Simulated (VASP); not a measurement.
Input of a VASP 6.6.1 run:

File INCAR:

```
SYSTEM = CuO
ALGO = Fast ; EDIFF = 1E-7
EDIFFG = -0.01 ; ENCUT = 600
GGA = PS ; IBRION = 2
ISIF = 3 ; ISMEAR = -1
LASPH = .TRUE. ; LCHARG = .FALSE.
LREAL = .FALSE. ; LWAVE = .FALSE.
NELM = 80 ; NSW = 40
PREC = Accurate ; PSTRESS = 300
SIGMA = 0.05
```

Contents of KPOINTS:

```
k-points
0
G
  11 11 11
  0 0 0
```

The input POSCAR:

```
CuO
1.0
    0.0000000000      2.1165600000      2.1165600000
    2.1165600000      0.0000000000      2.1165600000
    2.1165600000      2.1165600000      0.0000000000
Cu O
1 1
Direct
    0.0294977200      0.0281008700      0.9080259900
    0.4705022800      0.4718991300      0.5919740100
```

Potentials or basis: VASP PAW PBE potentials, release 64 (Cu, O).

The run is started by

```bash
$ cat potpaw_PBE.64/Cu/POTCAR potpaw_PBE.64/O/POTCAR > POTCAR
$ mpirun -np 1 vasp_std > vasp.out
```

(1) Predict the space group after relaxing (to 0.05 Å).

(2) Predict the relaxed volume.

(3) Estimate the band gap on the k mesh.

(4) Estimate the relaxed cell.

Answers

(1) Fm-3m (No. 225).

(2) 8.14 Å³/atom.

(3) none (metal or under the smearing width).

(4) a = 2.846 Å, b = 2.846 Å, c = 2.845 Å, α = 59.97°, β = 59.98°, γ = 59.98°.

Caveat: the cell is relaxed towards a set pressure, so the enthalpy falls and the energy may rise; the PAW data sets were made with another functional, which shifts forces and pressure a little; an odd number of electrons without spin polarisation forces a metal; a magnetic or distorted state may lie lower; the run has no spin polarisation; semilocal functionals often make such compounds metallic where correlation or magnetic order opens a gap, which also shifts bond lengths.

Time and hardware: the PBEsol cell relaxation behind this (2 atoms in its input) needed 17 min (wall time) on one MPI rank of Intel Xeon 6975P-C (Granite Rapids). The host was shared with other jobs.
